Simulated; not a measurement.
InGaP$_{2}$ (R3m)

Theory: DFT PBEsol, scalar-relativistic, plane waves, PAW.

Settings: cutoff 420 eV, Γ-centred mesh 12×12×12 on the computed 4-atom cell, Gaussian smearing of 0.02 eV; no spin polarisation.

The structure is relaxed at this level of theory with its symmetry kept. Whether it is the stable form of this composition wasn't checked.

```cif
data_structure
_symmetry_space_group_name_H-M 'P 1'
_symmetry_Int_Tables_number 1
_cell_length_a 6.9562
_cell_length_b 6.9562
_cell_length_c 6.9562
_cell_angle_alpha 33.410
_cell_angle_beta 33.410
_cell_angle_gamma 33.410
_cell_volume 90.88
loop_
_atom_site_label
_atom_site_type_symbol
_atom_site_fract_x
_atom_site_fract_y
_atom_site_fract_z
_atom_site_occupancy
In1 In 0.50071 0.50071 0.50071 1
Ga1 Ga 0.00006 0.00006 0.00006 1
P1 P 0.11936 0.11936 0.11936 1
P2 P 0.62986 0.62986 0.62986 1
```

```
Space group                                                                                                                                                                                                                         : R3m (No. 160)
Volume per atom                                                                                                                                                                                                                     : 22.72 Å³
Formation energy from the elements' standard states (uncorrected)                                                                                                                                                                   : -0.275 eV/atom
Kohn–Sham band gap                                                                                                                                                                                                                  : 0.66 eV, direct at Γ
Löwdin character of the top 1 eV of the valence band                                                                                                                                                                                : P 3p 80 %, In 5p 12 %
Löwdin character of the lowest 1 eV of the conduction band                                                                                                                                                                          : Ga 4p 22 %, P 3s 21 %, Ga 4s 21 %, P 3p 17 %, In 5p 8 %, unprojected 7 %
Electron masses at the edge by Cartesian direction of the computed cell, whose vectors are (1.999, 1.154, 6.562), (-1.999, 1.154, 6.562), (0.000, -2.309, 6.562) Å (m_e; degenerate bands sorted by energy; no spin-orbit coupling) : x: 0.072; y: 0.072; z: 0.11
Hole masses at the edge by Cartesian direction of the computed cell, whose vectors are (1.999, 1.154, 6.562), (-1.999, 1.154, 6.562), (0.000, -2.309, 6.562) Å (m_e; degenerate bands sorted by energy; no spin-orbit coupling)     : x: 0.59, 0.063; y: 0.59, 0.063; z: 1.0, 1.0
Bulk modulus                                                                                                                                                                                                                        : 73 GPa
Its pressure derivative                                                                                                                                                                                                             : 4.5
Bader charges (e)                                                                                                                                                                                                                   : In (1 in the cell) 0.82, Ga (1 in the cell) 0.81, P (1 in the cell) -0.83, P (1 in the cell) -0.79
```

Run times: 10 of the runs behind this took 4.8 s to 3.6 min of wall time each (median 2.6 min), on 1 to 4 threads of Arm Neoverse V2 (where recorded). Among them: PBEsol fixed-volume relaxation (4 runs), 2.5 to 2.8 min each on one thread; PBEsol cell relaxation, 2.8 min on one thread; PBEsol single point, 3.6 min on one thread. Launch command of the longest: `dft run input.yaml --threads 1 --pin off --max-ram 2560MiB --backend cpu --events-out ev --progress --plain --runs-dir out`. This isn't a like-for-like benchmark. Some hosts were shared with other jobs. The program was a development build.
